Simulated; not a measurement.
**MgTe: stress in a strained cell**

MgTe is deformed so: zz strain of -3 %. What stress and forces result, by LAPW, PAW and all-electron datasets made for the crystal?

Program: an electronic-structure code. Level of theory: DFT PBE, scalar-relativistic. These are calculated values, not measurements.

## Step 1: Starting point

The structure is hexagonal, space group P6_3mc (No. 186). The conventional cell has a = 4.540 Å, b = 4.540 Å, c = 7.395 Å, α = 90.00°, β = 90.00°, γ = 120.00°. Around Mg (site symmetry 3m) lie 4 Te at 2.74 to 2.79 Å. Te (site symmetry 3m) is surrounded by 4 Mg at 2.74 to 2.79 Å.

As a file:

```cif
data_structure
_symmetry_space_group_name_H-M 'P6_3mc'
_symmetry_Int_Tables_number 186
_cell_length_a 4.5400
_cell_length_b 4.5400
_cell_length_c 7.3950
_cell_angle_alpha 90.000
_cell_angle_beta 90.000
_cell_angle_gamma 120.000
_cell_volume 132.00
loop_
_atom_site_label
_atom_site_type_symbol
_atom_site_symmetry_multiplicity
_atom_site_Wyckoff_symbol
_atom_site_fract_x
_atom_site_fract_y
_atom_site_fract_z
_atom_site_occupancy
Mg1 Mg 2 b 0.33333 0.66667 0.00000 1
Te1 Te 2 b 0.33333 0.66667 0.37000 1
```

The file gives the conventional cell by its symmetry; the runs use the cell typed in the input.

Atoms are numbered in the order of the input: Mg1, Mg2, Te3, Te4.

## Step 2: After the deformation

Space group P6_3mc before, P6_3mc after.

## Step 3: Full-potential LAPW

Contents of input.yaml:

```yaml
crystal:
  lattice:
    - [4.5400020208, 0.0, 0.0]
    - [-2.2700010104, 3.9317570832, 0.0]
    - [0.0, 0.0, 7.17315]
  atoms:
    - { symbol: Mg, position: [0.3333333333, 0.6666666667, 0.0] }
    - { symbol: Mg, position: [0.6666666667, 0.3333333333, 0.5] }
    - { symbol: Te, position: [0.3333333333, 0.6666666667, 0.37] }
    - { symbol: Te, position: [0.6666666667, 0.3333333333, 0.87] }
kpoints:
  mp_grid: { grid: [9, 9, 5] }
  band_path:
    path:
      - [0.0, 0.0, 0.0]
      - [0.5, 0.0, 0.0]
      - [0.3333333333, 0.3333333333, 0.0]
      - [0.0, 0.0, 0.0]
      - [0.0, 0.0, 0.5]
      - [0.5, 0.0, 0.5]
      - [0.3333333333, 0.3333333333, 0.5]
      - [0.0, 0.0, 0.5]
      - [0.5, 0.0, 0.5]
    npoints: 5
scf:
  occupations: { method: fermi_dirac, width: 0.03 }
hamiltonian:
  xc: pbe
  pseudopotentials: { kind: all_electron, lapw: { basis_error: 0.0005 } }
output:
  forces: true
  stress: true
  eigenvalues: true
```

Command:

```
> dft run input.yaml --threads 1 --pin off --max-ram 6144MiB --backend cpu --events-out ev --progress --plain --runs-dir out
```

What it wrote:

```text
LAPW: plane waves up to 8.095 Å⁻¹, error target 5.0e-4 eV per atom; small_component_spin mean_spin; Mg in spheres of 1.213 Å, 10 of its electrons in bands, Dirac shells []; Te in spheres of 1.441 Å, 24 of its electrons in bands, Dirac shells []
Engine: dft
Pseudopotentials: kind: all_electron
Pseudopotential: Mg, LAPW, valence charge 10, Koelling and Harmon's equation, gaussian nucleus
Pseudopotential: Te, LAPW, valence charge 24, Koelling and Harmon's equation, gaussian nucleus
Functional definition: PBE
  parameter kappa = 0.804
  parameter beta = 0.06672455060314922
  exchange = pbe_x(kappa = kappa, mu = beta*pi^2/3)
  correlation = pbe_c(beta = beta)
Crystal: 4 atoms, lattice volume = 128.042 Å³
Basis set: ecut = 249.68585652813806 eV, 1117 PW (Γ), exchange–correlation at level 2
Bands: 41, of which v1, the nominal top of the filled ones, is band 34 counted from 1 (33 counted from 0)
Symmetry: 12 space group operations
Space group: P63mc (ITA 186), of the structure as read, at distance tolerance 5.0e-5 Å
k-points: 36 of 405 (time reversal used)
Non-local potential: Mg, projectors of the file, none
Non-local potential: Te, projectors of the file, none
Initial density: superposition of atomic densities (chi_scale 0.1, normalization cell, long waves kept (reshape's long-wave potential 0.00 eV rms))
Initial wavefunctions: plane waves of lowest kinetic energy (no species holds an atomic orbital)
Functional: x = pbe(κ = 0.804, μ = 0.2195149727645171), c = pbe(β = 0.06672455060314922)
iter 1 solved again at ethr=2.02e-3 eV; its pass at ethr=1.00e-1 eV (dr2=1.37e0 eV) is discarded
SCF iter   1: F=—  HF=-380675.238038 eV  |F-HF|=—  |Δ(HF+E_count)|=         —  Δρ=2.27e-2  dr2=1.37e0  ethr=2.02e-3  ⟨swp⟩=2.0  Hψ=9711  notcnv=0
preconditioner: auto → Resta (q_TF=auto, 2.455 Å⁻¹)  ε∞=3.0  [insulator: Δε(μ)=2.973 eV  Ē_g=9.354 eV  σ=0.030 eV  W_gap=1.00  n_scr=34 (ndim 8)  ℏωp=13.1 eV  f_vac=0.088  D(μ)=0.00/eV (n_scr^D=0)  ε∞_Penn≈3.0]
SCF iter   2: F=—  HF=-380674.938981 eV  |F-HF|=—  |Δ(HF+E_count)|=   2.99e-1  Δρ=1.27e-2  dr2=4.10e-1  ethr=2.02e-3  ⟨swp⟩=2.0  Hψ=4501  notcnv=0  defer=1
iter 3 solved again at ethr=4.18e-5 eV; its pass at ethr=6.02e-4 eV (dr2=2.84e-2 eV) is discarded
SCF iter   3: F=—  HF=-380674.886543 eV  |F-HF|=—  |Δ(HF+E_count)|=   5.24e-2  Δρ=3.30e-3  dr2=2.85e-2  ethr=4.18e-5  ⟨swp⟩=2.1  Hψ=7542  notcnv=0  defer=1
SCF iter   4: F=—  HF=-380674.895110 eV  |F-HF|=—  |Δ(HF+E_count)|=         —  Δρ=6.97e-4  dr2=7.66e-4  ethr=4.18e-5  ⟨swp⟩=2.1  Hψ=4502  notcnv=0
the basis was enlarged: its passes take 575.8 KiB over the memory plan, 1 of 1 planned eigensolver slots
SCF iter   5: F=—  HF=-380674.893857 eV  |F-HF|=—  |Δ(HF+E_count)|=   1.25e-3  Δρ=2.71e-4  dr2=1.81e-4  ethr=1.13e-6  ⟨swp⟩=3.0  Hψ=4488  notcnv=0
SCF iter   6: F=—  HF=-380674.894234 eV  |F-HF|=—  |Δ(HF+E_count)|=   3.77e-4  Δρ=9.52e-5  dr2=2.40e-5  ethr=2.66e-7  ⟨swp⟩=3.0  Hψ=4586  notcnv=0
SCF iter   7: F=—  HF=-380674.894297 eV  |F-HF|=—  |Δ(HF+E_count)|=   6.25e-5  Δρ=2.76e-5  dr2=1.78e-6  ethr=3.53e-8  ⟨swp⟩=3.0  Hψ=4542  notcnv=0
SCF iter   8: F=—  HF=-380674.894302 eV  |F-HF|=—  |Δ(HF+E_count)|=   5.38e-6  Δρ=8.19e-6  dr2=1.13e-7  ethr=2.62e-9  ⟨swp⟩=3.0  Hψ=4536  notcnv=0
SCF iter   9: F=-380674.894302 eV  HF=-380674.894302 eV  |F-HF|=1.32e-8  |Δ(HF+E_count)|=   3.86e-7  Δρ=2.80e-6  dr2=1.52e-8  ethr=1.65e-10  ⟨swp⟩=3.0  Hψ=4535  notcnv=0
SCF 1 converged in 9 iterations: F = -380674.894302 eV  dr2 = 1.52e-8
NSCF: frozen V_eff on 41 k-points
SCF converged after 9 iterations
Free energy (F): -380674.894302 eV
Harris-Foulkes:  -380674.894302 eV  (|F-HF|=1.32e-8)
Internal energy: -380674.894302 eV  (E = F + TS)
E sigma→0 (E₀):  -380674.894302 eV
Fermi energy:    7.204349 eV
--- Per-component energies (eV) ---
  E_band       = -3090.469402
  E_kinetic    = 401437.872655
  E_xc         = -10480.489797
  E_electrostatic = -771632.277160  (all electrons and nuclei)
  E_smearing   = -0.000000  (= −TS)
  E_closure    = 0.000000  (closes the sum)
  E_atoms      = -380662.250435  (free atoms, spherical and without spin; not in F)
  Σ components = -380674.894302   (vs F -380674.894302, Δ=0.00e0)
  Basis errors (estimates in eV, not in F): energy 2.3e-4 per atom: plane waves 2.1e-4 (1.2e-4 summed), levels above the bands 3.2e-78, relativity 1.4e-8, radial functions 2.2e-5, core shells 1.7e-9; eigenvalues (radial functions only) 4.3e-7; not estimated: angular momenta, meshes, grids; target (lapw.basis_error) 5.0e-4; muffin-tin radii Mg 1.213 Å, Te 1.441 Å
--- Forces (eV/Å), atoms counted from 1 ---
  atom   1  Mg     0.00000000     0.00000000    -0.52715181
  atom   2  Mg     0.00000000     0.00000000    -0.52715181
  atom   3  Te    -0.00000000     0.00000000     0.52716179
  atom   4  Te     0.00000000    -0.00000000     0.52716179
  max |Σ_I F_I| component: 2.00e-5 eV/Å
--- Stress (GPa, compression-positive) ---
        1.790685       0.000000       0.000000
        0.000000       1.790685       0.000000
        0.000000       0.000000       5.844756
  P = ⅓ Tr σ = 3.1420 GPa (31.420 kbar)
--- Band table (eV; the first three rows and the last of 36) ---
  k-point 0: bands = ["-151.9119", "-151.9119", "-101.9518", "-101.9518", "-101.9516", "-101.9516", "-101.9516", "-101.9516", "-69.1965", "-69.1965", "-35.9542", "-35.9542", "-35.9542", "-35.9542", "-35.9526", "-35.9524", "-29.3050", "-29.3044", "-29.2990", "-29.2990", "-29.2989", "-29.2989", "-29.2910", "-29.2910", "-29.2905", "-29.2905", "-4.5903", "-3.8498", "2.3407", "5.2350", "5.2350", "5.8139", "5.8147", "5.8147", "8.5398", "8.7978", "11.0860", "11.0860", "11.8656", "12.2027", "12.2027"]
  k-point 1: bands = ["-151.9119", "-151.9119", "-101.9518", "-101.9518", "-101.9516", "-101.9516", "-101.9516", "-101.9516", "-69.1965", "-69.1965", "-35.9542", "-35.9542", "-35.9542", "-35.9542", "-35.9526", "-35.9524", "-29.3049", "-29.3045", "-29.2990", "-29.2990", "-29.2989", "-29.2989", "-29.2910", "-29.2910", "-29.2905", "-29.2905", "-4.5310", "-3.9354", "2.5851", "5.2423", "5.2846", "5.2846", "5.7527", "5.7527", "8.9152", "9.0354", "11.0914", "11.0914", "11.6079", "11.9514", "11.9514"]
  k-point 2: bands = ["-151.9119", "-151.9119", "-101.9518", "-101.9518", "-101.9516", "-101.9516", "-101.9516", "-101.9516", "-69.1965", "-69.1965", "-35.9542", "-35.9542", "-35.9542", "-35.9542", "-35.9525", "-35.9525", "-29.3048", "-29.3046", "-29.2990", "-29.2990", "-29.2989", "-29.2989", "-29.2908", "-29.2908", "-29.2907", "-29.2907", "-4.3666", "-4.1412", "3.2562", "4.2115", "5.4194", "5.4194", "5.5977", "5.5977", "9.2257", "9.4766", "11.2099", "11.2099", "11.5205", "11.5205", "11.6734"]
  k-point 35: bands = ["-151.9119", "-151.9119", "-101.9518", "-101.9518", "-101.9516", "-101.9516", "-101.9516", "-101.9516", "-69.1965", "-69.1965", "-35.9543", "-35.9543", "-35.9543", "-35.9543", "-35.9525", "-35.9525", "-29.3043", "-29.3043", "-29.2991", "-29.2991", "-29.2989", "-29.2988", "-29.2907", "-29.2906", "-29.2906", "-29.2905", "-3.7635", "-3.7635", "2.7344", "2.7344", "3.6288", "3.9727", "5.1086", "5.1086", "10.0161", "10.0161", "10.5080", "11.5412", "12.4584", "12.4584", "13.3064"]
```

It took 46 s on 1 thread of Intel Xeon 6975P-C (Granite Rapids), shared host; peak memory 0.48 GiB.

Result: pressure 3.14 GPa; gap 2.73 eV, direct at Γ; largest force 0.527 eV/Å.

## Step 4: PAW on the default files

Contents of input.yaml:

```yaml
crystal:
  lattice:
    - [4.5400020208, 0.0, 0.0]
    - [-2.2700010104, 3.9317570832, 0.0]
    - [0.0, 0.0, 7.17315]
  atoms:
    - { symbol: Mg, position: [0.3333333333, 0.6666666667, 0.0] }
    - { symbol: Mg, position: [0.6666666667, 0.3333333333, 0.5] }
    - { symbol: Te, position: [0.3333333333, 0.6666666667, 0.37] }
    - { symbol: Te, position: [0.6666666667, 0.3333333333, 0.87] }
kpoints:
  mp_grid: { grid: [9, 9, 5] }
scf:
  occupations: { method: fermi_dirac, width: 0.03 }
hamiltonian:
  xc: pbe
  pseudopotentials: { kind: paw }
output:
  forces: true
  stress: true
  eigenvalues: true
  efg: { contact_densities: true }
```

Command:

```
> dft run input.yaml --threads 1 --pin off --max-ram 6144MiB --backend cpu --events-out ev --progress --plain --runs-dir out
```

What it wrote:

```text
Te: output.efg is read without spin–orbit coupling, which moves field gradients at and beside such atoms by some per cent and up to a factor of two; PAW files take it under magnetization.noncollinear and magnetization.spin_orbit
[... 1 set-up line as earlier in the session ...]
Pseudopotentials: kind: paw
Pseudopotential: Mg, paw, valence charge 10, recommended cutoff 420 eV (normal)
Pseudopotential: Te, paw, valence charge 16, recommended cutoff 420 eV (normal)
[... 5 set-up lines as earlier in the session ...]
Crystal: 4 atoms, lattice volume = 128.042 Å³
Basis set: ecut = 420 eV, 2489 PW (Γ), exchange–correlation on 64×64×96 points (8 copies of the dense FFT grid, shifted against one another)
Bands: 32, of which v1, the nominal top of the filled ones, is band 26 counted from 1 (25 counted from 0)
[... 2 set-up lines as earlier in the session ...]
k-points: 36 of 405 (time reversal used)
Non-local potential: Mg, projectors of the file, l = 0: 3, l = 1: 2, l = 2: 1
Non-local potential: Te, projectors of the file, l = 0: 2, l = 1: 2, l = 2: 2, l = 3: 2
PAW form: soft (Blöchl's): semilocal exchange-correlation on the pseudo side does not see the compensation charge
PAW one-centre angular grid: Mg, 110 points (default); XC on 64 Gauss nodes
PAW one-centre angular grid: Te, 590 points (default); XC on 64 Gauss nodes
Initial density: superposition of atomic densities (neutral atoms: chi_scale 0, normalization atom), corrected by the library's trained network
Initial wavefunctions: pseudopotential atomic-orbital guess
[... 1 set-up line as earlier in the session ...]
SCF iter   1: F=—  HF=-17810.915132 eV  |F-HF|=—  |Δ(HF+E_count)|=         —  Δρ=7.75e-4  dr2=1.33e-3  ethr=1.77e-3  ⟨swp⟩=8.5  Hψ=5574  notcnv=0  defer=1
preconditioner: auto → Resta (q_TF=auto, 2.348 Å⁻¹)  ε∞=3.2  [insulator: Δε(μ)=2.720 eV  Ē_g=8.759 eV  σ=0.030 eV  W_gap=1.00  n_scr=22 (ndim 8)  ℏωp=13.1 eV  f_vac=0.095  D(μ)=0.00/eV (n_scr^D=0)  ε∞_Penn≈3.2]
SCF iter   2: F=—  HF=-17810.912138 eV  |F-HF|=—  |Δ(HF+E_count)|=   2.99e-3  Δρ=5.22e-4  dr2=7.27e-4  ethr=2.57e-6  ⟨swp⟩=3.5  Hψ=2940  notcnv=0  defer=28
SCF iter   3: F=—  HF=-17810.912001 eV  |F-HF|=—  |Δ(HF+E_count)|=   1.37e-4  Δρ=1.70e-4  dr2=3.94e-5  ethr=1.40e-6  ⟨swp⟩=3.0  Hψ=1956  notcnv=0  defer=8
automatic band count: iteration 3 solves 31 bands in place of 32: the levels show a gap, and the empty bands left out lie too high to hold charge; the band table lists the bands solved (type scf.n_extra_bands for more)
SCF iter   4: F=—  HF=-17810.911994 eV  |F-HF|=—  |Δ(HF+E_count)|=   6.95e-6  Δρ=9.96e-5  dr2=1.22e-5  ethr=7.58e-8  ⟨swp⟩=2.0  Hψ=1740  notcnv=0  defer=8
SCF iter   5: F=—  HF=-17810.911993 eV  |F-HF|=—  |Δ(HF+E_count)|=   1.06e-6  Δρ=3.02e-5  dr2=1.57e-6  ethr=2.35e-8  ⟨swp⟩=2.0  Hψ=1944  notcnv=0  defer=8
SCF iter   6: F=-17810.911993 eV  HF=-17810.911993 eV  |F-HF|=1.51e-8  |Δ(HF+E_count)|=   1.56e-7  Δρ=5.21e-6  dr2=5.84e-8  ethr=1.92e-10  ⟨swp⟩=7.2  Hψ=5930  notcnv=0
SCF 1 converged in 6 iterations: F = -17810.911993 eV  dr2 = 5.84e-8
SCF converged after 6 iterations
Free energy (F): -17810.911993 eV
Harris-Foulkes:  -17810.911993 eV  (|F-HF|=1.51e-8)
Internal energy: -17810.911993 eV  (E = F + TS)
E sigma→0 (E₀):  -17810.911993 eV
Fermi energy:    6.233944 eV
--- Per-component energies (eV) ---
  E_band       = -1309.903008
  E_kinetic    = 514.782223
  E_local      = -6518.000626  (includes V_loc(G=0)·N_el)
  E_nonlocal   = -427.986690
  E_hartree    = 3112.311964
  E_xc         = -307.567091
  E_vxc        = -284.485974  (∫ρ·V_xc dr)
  E_paw        = -9911.207980  (= ΣΔE_a)
  E_vpaw       = -818.855346  (= ΣTr[D̂ρ^β])
  E_aug_tail   = -0.000361  (compensation charges beyond the density's cutoff)
  E_ewald      = -4273.243432
  E_smearing   = -0.000000  (= −TS)
  E_closure    = -0.000000  (closes the sum)
  Σ components = -17810.911993   (vs F -17810.911993, Δ=0.00e0)
--- Forces (eV/Å), atoms counted from 1 ---
  atom   1  Mg     0.00000000    -0.00000000    -0.52718367
  atom   2  Mg     0.00000000    -0.00000000    -0.52718367
  atom   3  Te     0.00000000     0.00000000     0.52719038
  atom   4  Te     0.00000000     0.00000000     0.52719038
  max |Σ_I F_I| component: 1.34e-5 eV/Å
--- Stress (GPa, compression-positive) ---
        1.790663       0.000000       0.000000
        0.000000       1.790663       0.000000
        0.000000      -0.000000       5.843956
  P = ⅓ Tr σ = 3.1418 GPa (31.418 kbar)
--- PAW observables at the nuclei: V_zz in 10²¹ V/m², potentials from the cell's mean, atoms counted from 1 ---
  atom   1  Mg V_zz =    -0.565739   η = 0.0000   by run symmetry: allowed
            electrostatic potential = -1099.968820 V   contact ρ = 7798.902004 e/Å³
  atom   2  Mg V_zz =    -0.565739   η = 0.0000   by run symmetry: allowed
            electrostatic potential = -1099.968820 V   contact ρ = 7798.902004 e/Å³
  atom   3  Te V_zz =    -2.028582   η = 0.0000   by run symmetry: allowed
            electrostatic potential = -8644.416473 V   contact ρ = 1468697.183891 e/Å³
  atom   4  Te V_zz =    -2.028582   η = 0.0000   by run symmetry: allowed
            electrostatic potential = -8644.416473 V   contact ρ = 1468697.183891 e/Å³
--- Band table (eV; the first three rows and the last of 36) ---
  k-point 0: bands = ["-70.1671", "-70.1671", "-36.9227", "-36.9227", "-36.9227", "-36.9227", "-36.9207", "-36.9205", "-30.2776", "-30.2770", "-30.2715", "-30.2715", "-30.2713", "-30.2713", "-30.2636", "-30.2636", "-30.2631", "-30.2631", "-5.5628", "-4.8217", "1.3693", "4.2630", "4.2630", "4.8414", "4.8422", "4.8422", "7.5714", "7.8286", "10.1166", "10.1166", "10.8968"]
  k-point 1: bands = ["-70.1671", "-70.1671", "-36.9227", "-36.9227", "-36.9227", "-36.9227", "-36.9207", "-36.9206", "-30.2775", "-30.2771", "-30.2715", "-30.2715", "-30.2714", "-30.2714", "-30.2635", "-30.2635", "-30.2631", "-30.2631", "-5.5034", "-4.9074", "1.6137", "4.2704", "4.3125", "4.3125", "4.7802", "4.7802", "7.9460", "8.0665", "10.1218", "10.1218", "10.6383"]
  k-point 2: bands = ["-70.1671", "-70.1671", "-36.9227", "-36.9227", "-36.9227", "-36.9227", "-36.9207", "-36.9206", "-30.2774", "-30.2772", "-30.2714", "-30.2714", "-30.2714", "-30.2714", "-30.2634", "-30.2634", "-30.2632", "-30.2632", "-5.3389", "-5.1133", "2.2849", "3.2400", "4.4473", "4.4473", "4.6254", "4.6254", "8.2565", "8.5075", "10.2400", "10.2400", "10.5504"]
  k-point 35: bands = ["-70.1671", "-70.1671", "-36.9228", "-36.9228", "-36.9227", "-36.9227", "-36.9206", "-36.9206", "-30.2769", "-30.2769", "-30.2716", "-30.2716", "-30.2714", "-30.2713", "-30.2633", "-30.2632", "-30.2632", "-30.2631", "-4.7354", "-4.7354", "1.7632", "1.7632", "2.6569", "3.0007", "4.1367", "4.1367", "9.0457", "9.0457", "9.5366", "10.5687", "11.4877"]
```

It took 7.8 s on 1 thread of Intel Xeon 6975P-C (Granite Rapids), shared host; peak memory 0.47 GiB.

This run gives: pressure 3.14 GPa; gap on the k mesh 2.73 eV (an odd mesh misses the zone boundary); largest force 0.527 eV/Å; Vzz Mg1 -0.57 (η = 0.00), Te3 -2.03 (η = 0.00) (10²¹ V/m²).

(Part 1 of 2 ends here.)
